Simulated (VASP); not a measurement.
Here is a VASP 6.6.1 calculation.

The input INCAR:

```
SYSTEM = RbH
ALGO     = Normal         ! electronic algorithm
EDIFF    = 1E-7           ! SCF threshold, eV
ENCUT    = 520            ! plane-wave cutoff, eV
GGA      = CA             ! functional
GGA_COMPAT= .False.      
ISIF     = 2              ! what is computed and relaxed
ISMEAR   = 0              ! smearing method
KPAR     = 2            
LASPH    = .True.         ! aspherical terms in the spheres
LCHARG   = .False.        ! write CHGCAR
LNONCOLLINEAR= .True.         ! non-collinear magnetism
LORBIT   = 11             ! projections on sites
LREAL    = .False.        ! projectors in reciprocal space
LSORBIT  = .True.         ! spin-orbit coupling
LWAVE    = .False.        ! write WAVECAR
MAGMOM   = 0 0 0 0 0 0    ! initial moments
NELM     = 100            ! most SCF steps
PREC     = Accurate       ! precision mode
SIGMA    = 0.02           ! smearing width, eV
```

File KPOINTS:

```
k-points
0
Gamma
  6 6 6
  0 0 0
```

File POSCAR:

```
RbH
1.0
    0.0000000000      3.0185000000      3.0185000000
    3.0185000000      0.0000000000      3.0185000000
    3.0185000000      3.0185000000      0.0000000000
Rb H
1 1
Direct
    0.0000000000      0.0000000000      0.0000000000
    0.5000000000      0.5000000000      0.5000000000
```

File KPOINTS_OPT:

```
path GXWKGLUWLK,UX
15
line-mode
reciprocal
 0.0000000000  0.0000000000  0.0000000000  G
 0.5000000000  0.0000000000  0.5000000000  X

 0.5000000000  0.0000000000  0.5000000000  X
 0.5000000000  0.2500000000  0.7500000000  W

 0.5000000000  0.2500000000  0.7500000000  W
 0.3750000000  0.3750000000  0.7500000000  K

 0.3750000000  0.3750000000  0.7500000000  K
 0.0000000000  0.0000000000  0.0000000000  G

 0.0000000000  0.0000000000  0.0000000000  G
 0.5000000000  0.5000000000  0.5000000000  L

 0.5000000000  0.5000000000  0.5000000000  L
 0.6250000000  0.2500000000  0.6250000000  U

 0.6250000000  0.2500000000  0.6250000000  U
 0.5000000000  0.2500000000  0.7500000000  W

 0.5000000000  0.2500000000  0.7500000000  W
 0.5000000000  0.5000000000  0.5000000000  L

 0.5000000000  0.5000000000  0.5000000000  L
 0.3750000000  0.3750000000  0.7500000000  K

 0.6250000000  0.2500000000  0.6250000000  U
 0.5000000000  0.0000000000  0.5000000000  X
```

Potentials or basis: VASP PAW LDA potentials, release 64 (Rb_sv, H).

Command:

```sh
$ cat potpaw_LDA.64/Rb_sv/POTCAR potpaw_LDA.64/H/POTCAR > POTCAR
$ mpirun -np 2 vasp_ncl > vasp.out
```

**Question.** What does it give for the pressure?

**Answer.** -1.5 GPa.

Timing: the LDA band structure with spin-orbit coupling behind this (2 atoms in its input) took 61 s of wall time on 2 MPI ranks of Intel Xeon Platinum 8488C (Sapphire Rapids). The host was shared with other jobs.
